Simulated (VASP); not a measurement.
Crystal: LiTaO3.

```
CELL_PARAMETERS angstrom
2.57700 1.48783 4.59433
-2.57700 1.48783 4.59433
0.00000 -2.97566 4.59433
ATOMIC_POSITIONS crystal
Li 0.28080 0.28080 0.28080
Li 0.78080 0.78080 0.78080
Ta 0.00090 0.00090 0.00090
Ta 0.50090 0.50090 0.50090
O 0.11927 0.36370 0.72643
O 0.72643 0.11927 0.36370
O 0.36370 0.72643 0.11927
O 0.22643 0.86370 0.61927
O 0.86370 0.61927 0.22643
O 0.61927 0.22643 0.86370
```

| Quantity | Value |
| --- | --- |
| Program | VASP 6.6.1 |
| Task | relaxation of cell and atoms |
| Functional | LDA |
| Potentials or basis | VASP PAW LDA potentials, release 64 (Li_sv, Ta_pv, O) |
| Cutoff | 600 eV |
| k mesh | 6 × 6 × 6 |
| Occupations | gaussian, width 0.03 eV |
| Spin | no spin polarisation |

At the start: pressure -5.0 GPa; volume 10.57 Å³/atom.

Problem. How do energy, volume and symmetry change on relaxing?

Solution. Over 21 steps the energy falls by 7.2 meV/atom and the volume is 10.16 Å³/atom (-3.8 %); space group R3c (No. 161, to 0.05 Å).

The path:
| step | energy change (eV) | largest force (eV/Å) | pressure (GPa) | volume (Å³) |
| --- | --- | --- | --- | --- |
| 1 | 0.0000 | 0.2633 | -4.97 | 105.69 |
| 2 | 0.0057 | 0.5304 | 6.57 | 100.75 |
| 3 | -0.0412 | 0.3057 | 0.32 | 103.26 |
| 4 | -0.0573 | 0.1505 | 0.09 | 102.73 |
| 5 | -0.0576 | 0.1626 | 0.08 | 102.64 |
| 6 | -0.0638 | 0.1020 | -0.42 | 102.59 |
| 7 | -0.0677 | 0.0493 | -1.18 | 102.51 |
| 8 | -0.0705 | 0.0430 | 0.02 | 101.89 |
| 9 | -0.0705 | 0.0478 | 0.12 | 101.85 |
| 10 | -0.0705 | 0.0462 | 0.11 | 101.86 |
| 11 | -0.0709 | 0.0351 | 0.09 | 101.81 |
| 12 | -0.0715 | 0.0322 | 0.06 | 101.66 |
| 13 | -0.0717 | 0.0299 | -0.03 | 101.69 |
| 14 | -0.0720 | 0.0245 | -0.28 | 101.77 |
| 15 | -0.0721 | 0.0228 | -0.20 | 101.74 |
| 16 | -0.0722 | 0.0336 | 0.03 | 101.65 |
| 17 | -0.0722 | 0.0365 | 0.08 | 101.63 |
| 18 | -0.0723 | 0.0307 | 0.07 | 101.63 |
| 19 | -0.0724 | 0.0140 | 0.05 | 101.62 |
| 20 | -0.0724 | 0.0115 | 0.04 | 101.62 |
| 21 | -0.0724 | 0.0091 | 0.01 | 101.64 |

Final structure:
```cif
data_structure
_symmetry_space_group_name_H-M 'P 1'
_symmetry_Int_Tables_number 1
_cell_length_a 5.4169
_cell_length_b 5.4169
_cell_length_c 5.4169
_cell_angle_alpha 55.874
_cell_angle_beta 55.874
_cell_angle_gamma 55.874
_cell_volume 101.64
loop_
_atom_site_label
_atom_site_type_symbol
_atom_site_fract_x
_atom_site_fract_y
_atom_site_fract_z
_atom_site_occupancy
Li1 Li 0.28341 0.28341 0.28341 1
Li2 Li 0.78341 0.78341 0.78341 1
Ta1 Ta 0.99912 0.99912 0.99912 1
Ta2 Ta 0.49912 0.49912 0.49912 1
O1 O 0.11244 0.37194 0.72418 1
O2 O 0.72418 0.11244 0.37194 1
O3 O 0.37194 0.72418 0.11244 1
O4 O 0.22418 0.87194 0.61244 1
O5 O 0.87194 0.61244 0.22418 1
O6 O 0.61244 0.22418 0.87194 1
```

Caveat: the cutoff is under 1.25 times the usual one of these potentials, so pressure, stress and relaxed cells hold a basis-set (Pulay) error.

The LDA cell relaxation behind this (10 atoms in its input) took 9 min of wall time on 4 MPI ranks of Intel Xeon Platinum 8259CL (Skylake/Cascade Lake). Command: `mpirun -np 4 vasp_std > vasp.out`. The host was shared, so the time is rough.
